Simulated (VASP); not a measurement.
# Sr3SnO (Pm-3m) in VASP: further runs

The runs below take Sr3SnO through relaxation of cell and atoms, with BLYP+D3, BLYP+D3(BJ), BLYP+D4.

Everything below comes from runs of VASP 6.6.1. Logs are shortened: lines on timing, memory, paths and dates and some standing lists are left out, and cuts for length are marked.

## 1. The crystal as given

The structure is cubic, space group Pm-3m (No. 221). The conventional cell has a = 5.120 Å, b = 5.120 Å, c = 5.120 Å, α = 90.00°, β = 90.00°, γ = 90.00°. Around Sn (site symmetry m-3m) lie 12 Sr at 3.62 Å. Around Sr (site symmetry 4/mmm) lie 2 O at 2.56 Å. O (site symmetry m-3m) is surrounded by 6 Sr at 2.56 Å.

## 2. Relaxation of cell and atoms, BLYP+D3

INCAR

```
SYSTEM = Sr3SnO
AGGAC    = 1.0          
AGGAX    = 1.0          
ALDAC    = 0.0          
ALDAX    = 1.0          
ALGO     = Normal         ! electronic algorithm
EDIFF    = 1E-6           ! SCF threshold, eV
EDIFFG   = -0.02          ! ionic threshold
ENCUT    = 600            ! plane-wave cutoff, eV
GGA      = B5             ! functional
IBRION   = 2              ! ionic algorithm
ISIF     = 3              ! what is computed and relaxed
ISMEAR   = -1             ! smearing method
IVDW     = 11             ! dispersion correction
LASPH    = .True.         ! aspherical terms in the spheres
LCHARG   = .False.        ! write CHGCAR
LREAL    = .False.        ! projectors in reciprocal space
LWAVE    = .False.        ! write WAVECAR
NELM     = 60             ! most SCF steps
NSW      = 40             ! ionic steps
PREC     = Accurate       ! precision mode
SIGMA    = 0.05           ! smearing width, eV
VDW_S6   = 1.0          
VDW_S8   = 1.682        
VDW_SR   = 1.094        
VDW_SR8  = 1.0
```

KPOINTS

```
k-points
0
Gamma
  5 5 5
  0 0 0
```

POSCAR

```
Sr3SnO
1.0
    5.1200000000      0.0000000000      0.0000000000
    0.0000000000      5.1200000000      0.0000000000
    0.0000000000      0.0000000000      5.1200000000
Sn Sr O
1 3 1
Direct
    0.0000000000      0.0000000000      0.0000000000
    0.5000000000      0.5000000000      0.0000000000
    0.5000000000      0.0000000000      0.5000000000
    0.0000000000      0.5000000000      0.5000000000
    0.5000000000      0.5000000000      0.5000000000
```

Potentials or basis: VASP PAW PBE potentials, release 64 (Sn_d, Sr_sv, O).

Command:

```bash
$ cat potpaw_PBE.64/Sn_d/POTCAR potpaw_PBE.64/Sr_sv/POTCAR potpaw_PBE.64/O/POTCAR > POTCAR
$ mpirun -np 1 vasp_std > vasp.out
```

OUTCAR:

```text
SYSTEM = Sr3SnO
   EDIFF = 1E-6
   EDIFFG = -0.02
   ENCUT = 600
   GGA = B5
   IBRION = 2
   ISIF = 3
   ISMEAR = -1
   IVDW = 11
   LASPH = .True.
   LREAL = .False.
   NELM = 60
   NSW = 40
   PREC = Accurate
 IVDW          = 11

 ion  position               nearest neighbor table
   1  0.000  0.000  0.000-   2 3.62   3 3.62   4 3.62   3 3.62   4 3.62   2 3.62   4 3.62   4 3.62
                             2 3.62   3 3.62   3 3.62   2 3.62
   2  0.500  0.500  0.000-   5 2.56   5 2.56   4 3.62   1 3.62   3 3.62   4 3.62   3 3.62   1 3.62
                             3 3.62   3 3.62   1 3.62   4 3.62   4 3.62   1 3.62
   3  0.500  0.000  0.500-   5 2.56   5 2.56   4 3.62   1 3.62   1 3.62   2 3.62   2 3.62   4 3.62
                             2 3.62   2 3.62   1 3.62   4 3.62   1 3.62   4 3.62
   4  0.000  0.500  0.500-   5 2.56   5 2.56   3 3.62   1 3.62   1 3.62   2 3.62   1 3.62   3 3.62
                             1 3.62   2 3.62   3 3.62   2 3.62   2 3.62   3 3.62
   5  0.500  0.500  0.500-   2 2.56   3 2.56   4 2.56   2 2.56   3 2.56   4 2.56

  LATTYP: Found a simple cubic cell.
 ALAT       =     5.1200000000

  Lattice vectors:

 A1 = (   5.1200000000,   0.0000000000,   0.0000000000)
 A2 = (   0.0000000000,   5.1200000000,   0.0000000000)
 A3 = (   0.0000000000,   0.0000000000,   5.1200000000)

Analysis of symmetry for initial positions (statically):
=====================================================================
 Subroutine PRICEL returns:
 Original cell was already a primitive cell.

 Routine SETGRP: Setting up the symmetry group for a
 simple cubic supercell.

 Subroutine GETGRP returns: Found 48 space group operations
 (whereof 48 operations were pure point group operations)
 out of a pool of 48 trial point group operations.

The static configuration has the point symmetry O_h .

Analysis of symmetry for dynamics (positions and initial velocities):
=====================================================================
 Subroutine PRICEL returns:
 Original cell was already a primitive cell.

 Routine SETGRP: Setting up the symmetry group for a
 simple cubic supercell.

 Subroutine GETGRP returns: Found 48 space group operations
 (whereof 48 operations were pure point group operations)
 out of a pool of 48 trial point group operations.

The dynamic configuration has the point symmetry O_h .

 Subroutine INISYM returns: Found 48 space group operations
 (whereof 48 operations are pure point group operations),
 and found     1 'primitive' translations

----------------------------------------------------------------------------------------

                                     Primitive cell

  volume of cell :     134.2177

  direct lattice vectors                    reciprocal lattice vectors
     5.120000000  0.000000000  0.000000000     0.195312500  0.000000000  0.000000000
     0.000000000  5.120000000  0.000000000     0.000000000  0.195312500  0.000000000
     0.000000000  0.000000000  5.120000000     0.000000000  0.000000000  0.195312500

  length of vectors
     5.120000000  5.120000000  5.120000000     0.195312500  0.195312500  0.195312500

  position of ions in fractional coordinates (direct lattice)
     0.000000000  0.000000000  0.000000000
     0.500000000  0.500000000  0.000000000
     0.500000000  0.000000000  0.500000000
     0.000000000  0.500000000  0.500000000
     0.500000000  0.500000000  0.500000000

  ion indices of the primitive-cell ions
   primitive index   ion index
                 1           1
                 2           2
                 3           3
                 4           4
                 5           5

----------------------------------------------------------------------------------------

 KPOINTS: k-points

Automatic generation of k-mesh.
 Grid dimensions read from file:
 generate k-points for:    5    5    5

 Generating k-lattice:

  Cartesian coordinates                     Fractional coordinates (reciprocal lattice)
     0.039062500  0.000000000  0.000000000     0.200000000  0.000000000  0.000000000
     0.000000000  0.039062500  0.000000000     0.000000000  0.200000000  0.000000000
     0.000000000  0.000000000  0.039062500     0.000000000  0.000000000  0.200000000

  Length of vectors
[... 31 lines left out ...]
   PREC   = accura    normal or accurate (medium, high low for compatibility)
   ISTART =      0    job   : 0-new  1-cont  2-samecut
   ICHARG =      2    charge: 1-file 2-atom 10-const
   ISPIN  =      1    spin polarized calculation?
   LNONCOLLINEAR =      F non collinear calculations
   LSORBIT =      F    spin-orbit coupling
   LASPH  =      T    aspherical Exc in radial PAW
   ENCUT  =  600.0 eV  44.10 Ry    6.64 a.u.  10.23 10.23 10.23*2*pi/ulx,y,z
   NELM   =     60;   NELMIN=  2; NELMDL= -5     # of ELM steps
   EDIFF  = 0.1E-05   stopping-criterion for ELM
   LREAL  =      F    real-space projection
   EDIFFG = -.2E-01   stopping-criterion for IOM
   NSW    =     40    number of steps for IOM
   IBRION =      2    ionic relax: 0-MD 1-quasi-New 2-CG
   NFREE  =      1    steps in history (QN), initial steepest desc. (CG)
   ISIF   =      3    stress and relaxation
   ISYM   =      2    0-nonsym 1-usesym 2-fastsym
   POTIM  = 0.5000    time-step for ionic-motion
   TEBEG  =    0.0;   TEEND  =   0.0 temperature during run
   PSTRESS=    0.0 pullay stress
   NELECT =      50.0000    total number of electrons
   NUPDOWN=      -1.0000    fix difference up-down
   EMIN   =  10.00;   EMAX   =-10.00  energy-range for DOS
   EFERMI =   0.00;   METHOD = LEGACY
   ISMEAR =    -1;   SIGMA  =   0.05  broadening in eV -4-tet -1-fermi 0-gaus
   EFERMI_NEDOS =   21; number of points for ismear=-14 and -15
   IALGO  =     38    algorithm
   IMIX   =      4    mixing-type and parameters
     AMIX     =   0.40;   BMIX     =  1.00
     AMIX_MAG =   1.60;   BMIX_MAG =  1.00
  volume/ion in A,a.u.               =      26.84       181.15
  Fermi-wavevector in a.u.,A,eV,Ry     =   1.177954  2.226010 18.879102  1.387575
  Thomas-Fermi vector in A             =   2.314291
   LORBIT       =      0    0 simple, 1 ext, 2 COOP (PROOUT), +10 PAW based schemes
   GGA     = B5    functional components
   LHFCALC =     F    Hartree Fock is set to
   AEXX    =    0.0000 exact exchange contribution
   IVDW    =    11    specifies the selected vdW correction
   LEPSILON=     F    determine dielectric tensor
   LRPA    =     F    only Hartree local field effects (RPA)
 conjugate gradient relaxation of ions
 non-spin polarized calculation
  energy-cutoff  :      600.00
  volume of cell :      134.22
 maximum number of plane-waves:      4505
 NGX is ok and might be reduce to    42
   NGX = 21   NGY = 21   NGZ = 21

--------------------------------------- Ionic step        1  -------------------------------------------

 number of electron      49.9999987 magnetization

 Free energy of the ion-electron system (eV)
  ---------------------------------------------------
  ext. energy  EPLUGINS =         0.00000000
  ---------------------------------------------------
  free energy    TOTEN  =       -18.52814565 eV

  energy without entropy =      -18.52574533  energy(sigma->0) =      -18.52694549

------------------------ aborting loop because EDIFF is reached ----------------------------------------

 Edisp (eV)   -1.90058

 E8    (eV) :    -1.3916

  FORCE on cell =-STRESS in cart. coord.  units (eV):
  Direction    XX          YY          ZZ          XY          YZ          ZX
  --------------------------------------------------------------------------------------
  -------------------------------------------------------------------------------------
  Total       0.35255     0.35255     0.35255    -0.00000    -0.00000     0.00000
  in kB       4.20841     4.20841     4.20841    -0.00000    -0.00000     0.00000
  external pressure =        4.21 kB  Pullay stress =        0.00 kB

 VOLUME and BASIS-vectors are now :
 -----------------------------------------------------------------------------
  energy-cutoff  :      600.00
  volume of cell :      134.22
      direct lattice vectors                 reciprocal lattice vectors
     5.120000000  0.000000000  0.000000000     0.195312500  0.000000000  0.000000000
     0.000000000  5.120000000  0.000000000     0.000000000  0.195312500  0.000000000
     0.000000000  0.000000000  5.120000000     0.000000000  0.000000000  0.195312500

 POSITION                                       TOTAL-FORCE (eV/Angst)
 -----------------------------------------------------------------------------------
      0.00000      0.00000      0.00000         0.000000      0.000000      0.000000
      2.56000      2.56000      0.00000         0.000000      0.000000      0.000000
      2.56000      0.00000      2.56000         0.000000      0.000000      0.000000
      0.00000      2.56000      2.56000         0.000000      0.000000      0.000000
      2.56000      2.56000      2.56000         0.000000      0.000000      0.000000
 -----------------------------------------------------------------------------------
    total drift:                                0.000000     -0.000000     -0.000000

  FREE ENERGIE OF THE ION-ELECTRON SYSTEM (eV)
  ---------------------------------------------------
  free  energy   TOTEN  =       -20.4287303383 eV

  energy  without entropy=      -20.4263300243  energy(sigma->0) =      -20.42753018

--------------------------------------- Ionic step        2  -------------------------------------------

 number of electron      49.9999985 magnetization

 Free energy of the ion-electron system (eV)
  ---------------------------------------------------
  ext. energy  EPLUGINS =         0.00000000
  ---------------------------------------------------
  free energy    TOTEN  =       -18.55500320 eV

  energy without entropy =      -18.55259185  energy(sigma->0) =      -18.55379753

 E-fermi :   4.9254     XC(G=0):  -8.7814

 val. band max:        4.7876741788   @ k =   0.0000   0.0000   0.0000
 cond. band min:       4.9611913207   @ k =   0.0000   0.0000   0.0000
 fundamental gap:      0.1735171419
 Fermi energy:         4.9254002099

 k-point     1 :       0.0000    0.0000    0.0000
  band No.  band energies     occupation
      1     -31.2730      2.00000
      2     -31.1529      2.00000
      3     -31.1529      2.00000
      4     -15.4564      2.00000
      5     -15.4564      2.00000
      6     -15.4564      2.00000
[... 319 lines left out ...]
     29       7.4331      0.00000
     30       7.4331      0.00000

------------------------ aborting loop because EDIFF is reached ----------------------------------------

 Edisp (eV)   -1.87537

 E8    (eV) :    -1.3732

  FORCE on cell =-STRESS in cart. coord.  units (eV):
  Direction    XX          YY          ZZ          XY          YZ          ZX
  --------------------------------------------------------------------------------------
  -------------------------------------------------------------------------------------
  Total      -0.03358    -0.03358    -0.03358     0.00000    -0.00000     0.00000
  in kB      -0.39678    -0.39678    -0.39678     0.00000    -0.00000     0.00000
  external pressure =       -0.40 kB  Pullay stress =        0.00 kB

 VOLUME and BASIS-vectors are now :
 -----------------------------------------------------------------------------
  energy-cutoff  :      600.00
  volume of cell :      135.59
      direct lattice vectors                 reciprocal lattice vectors
     5.137416007 -0.000000000  0.000000000     0.194650384  0.000000000 -0.000000000
    -0.000000000  5.137416007 -0.000000000     0.000000000  0.194650384  0.000000000
     0.000000000 -0.000000000  5.137416007    -0.000000000  0.000000000  0.194650384

 POSITION                                       TOTAL-FORCE (eV/Angst)
 -----------------------------------------------------------------------------------
      0.00000      0.00000      0.00000        -0.000000      0.000000      0.000000
      2.56871      2.56871     -0.00000        -0.000000      0.000000      0.000000
      2.56871     -0.00000      2.56871        -0.000000     -0.000000      0.000000
     -0.00000      2.56871      2.56871         0.000000     -0.000000      0.000000
      2.56871      2.56871      2.56871         0.000000     -0.000000      0.000000
 -----------------------------------------------------------------------------------
    total drift:                                0.000000     -0.000000     -0.000000

  FREE ENERGIE OF THE ION-ELECTRON SYSTEM (eV)
  ---------------------------------------------------
  free  energy   TOTEN  =       -20.4303688046 eV

  energy  without entropy=      -20.4279574616  energy(sigma->0) =      -20.42916313

 reached required accuracy - stopping structural energy minimisation
```

It took 1.7 min on 1 thread of Intel Xeon Platinum 8375C at 2.90GHz (Ice Lake), shared host; peak memory 0.29 GiB.

What came out:

```
Free energy                            : -20.4304 eV
Relaxed volume                         : 27.12 Å³/atom
Relaxed cell                           : a = 5.137 Å, b = 5.137 Å, c = 5.137 Å, α = 90.00°, β = 90.00°, γ = 90.00°
Space group after relaxing (to 0.05 Å) : Pm-3m (No. 221)
Energy gained by relaxing              : 0.3 meV/atom
Ionic steps                            : 2
Pressure after relaxing                : 0.0 GPa
Band gap on the k mesh                 : none (metal or under the smearing width)
Dispersion energy per atom             : -0.375 eV
```

Step by step:
```
step  energy change (eV)  largest force (eV/Å)  pressure (GPa)  volume (Å³)
   1              0.0000                0.0000            0.42       134.22
   2             -0.0016                0.0000           -0.04       135.59
```

Final structure:
```cif
data_structure
_symmetry_space_group_name_H-M 'P 1'
_symmetry_Int_Tables_number 1
_cell_length_a 5.1374
_cell_length_b 5.1374
_cell_length_c 5.1374
_cell_angle_alpha 90.000
_cell_angle_beta 90.000
_cell_angle_gamma 90.000
_cell_volume 135.59
loop_
_atom_site_label
_atom_site_type_symbol
_atom_site_fract_x
_atom_site_fract_y
_atom_site_fract_z
_atom_site_occupancy
Sn1 Sn 0.00000 0.00000 0.00000 1
Sr1 Sr 0.50000 0.50000 0.00000 1
Sr2 Sr 0.50000 0.00000 0.50000 1
Sr3 Sr 0.00000 0.50000 0.50000 1
O1 O 0.50000 0.50000 0.50000 1
```

Levels at points of the mesh, in eV from the Fermi level:
```
           k point  band 21  band 22  band 23  band 24  band 25  band 26  band 27  band 28  band 29  band 30
(0.00, 0.00, 0.00)    -3.66    -3.66    -0.14    -0.14     0.04     0.04     0.04     0.53     0.53     0.53
```

Caveat: the PAW data sets were made with another functional, which shifts forces and pressure a little; pairwise dispersion overbinds metals, which lowers pressure and volume.

(Part 1 of 2 ends here.)
